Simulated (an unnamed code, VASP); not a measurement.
Given: the input of a run of VASP 6.6.1 on PbS (Galena).

Contents of INCAR:

```
PREC = Accurate
ENCUT = 600
EDIFF = 1E-7
ISMEAR = -1
SIGMA = 0.05
LREAL = F
LASPH = T
NELM = 80
ALGO = Normal
ISIF = 3
LWAVE = F
LCHARG = F
GGA = PS
IVDW = 12
IBRION = 2
NSW = 80
EDIFFG = -0.01
```

KPOINTS

```
Automatic mesh
0
Gamma
  8 8 8
```

Contents of POSCAR:

```
PbS
1.0
    0.0000000000      2.9657500000      2.9657500000
    2.9657500000      0.0000000000      2.9657500000
    2.9657500000      2.9657500000      0.0000000000
Pb S
1 1
Direct
    0.0000000000      0.0000000000      0.0000000000
    0.5000000000      0.5000000000      0.5000000000
```

Potentials or basis: VASP PAW PBE potentials, release 64 (Pb_d, S).

Launch:

```bash
$ cat potpaw_PBE.64/Pb_d/POTCAR potpaw_PBE.64/S/POTCAR > POTCAR
$ mpirun -np 1 vasp_std > vasp.out
```

Task: Translate it to the unnamed code. Potentials there: all-electron LAPW, scalar-relativistic.

Result: As run (the cutoff follows the program's own potentials):

Contents of input.yaml:

```yaml
crystal:
  lattice:
    - [0.0, 2.96575, 2.96575]
    - [2.96575, 0.0, 2.96575]
    - [2.96575, 2.96575, 0.0]
  atoms:
    - { symbol: Pb, position: [0.0, 0.0, 0.0] }
    - { symbol: S, position: [0.5, 0.5, 0.5] }
kpoints:
  mp_grid: { grid: [8, 8, 8] }
scf:
  occupations: { method: fermi_dirac, width: 0.05 }
hamiltonian:
  xc: pbesol
  dispersion: d3bj
  pseudopotentials: { kind: all_electron, lapw: { basis_error: 0.001 } }
output:
  forces: true
  stress: true
relax:
  f_tol: 0.01
  max_steps: 60
  cell: {}
```

Potentials or basis: all-electron LAPW, scalar-relativistic.

The run is started by

```console
$ dft run input.yaml --threads 1 --pin off --max-ram 3072MiB --backend cpu --events-out ev --progress --plain --runs-dir out
```

Both were run:

|  | VASP | unnamed code | unnamed code less VASP |
| --- | --- | --- | --- |
| relaxed volume (Å³/atom) | 24.79 | 24.78 | -0.005 |
| relaxed cell length with the largest relative difference (Å) | 4.123 | 4.123 | -0.0002 |
| energy change over the relaxation (meV/atom) | -12 | -12 | -0.1 |

The unnamed code ran all-electron here, so the differences hold the error of VASP's frozen core and of both bases.

Caveats: the PAW data sets were made with another functional, which shifts forces and pressure a little (VASP).

Time and hardware:

|  | VASP | unnamed code |
| --- | --- | --- |
| wall time | not given | 38 s |
| run on | 1 core | 1 thread |
| processor | Intel Xeon 6975P-C (Granite Rapids) | Arm Neoverse N1 |
| launch command | `mpirun -np 1 vasp_std > vasp.out` | `dft run input.yaml --threads 1 --pin off --max-ram 3072MiB --backend cpu --events-out ev --progress --plain --runs-dir out` |

Each run was timed once on a host shared with other jobs, which can slow it. The unnamed code's time covers its whole relaxation, of 5 steps. The unnamed code was a development build.
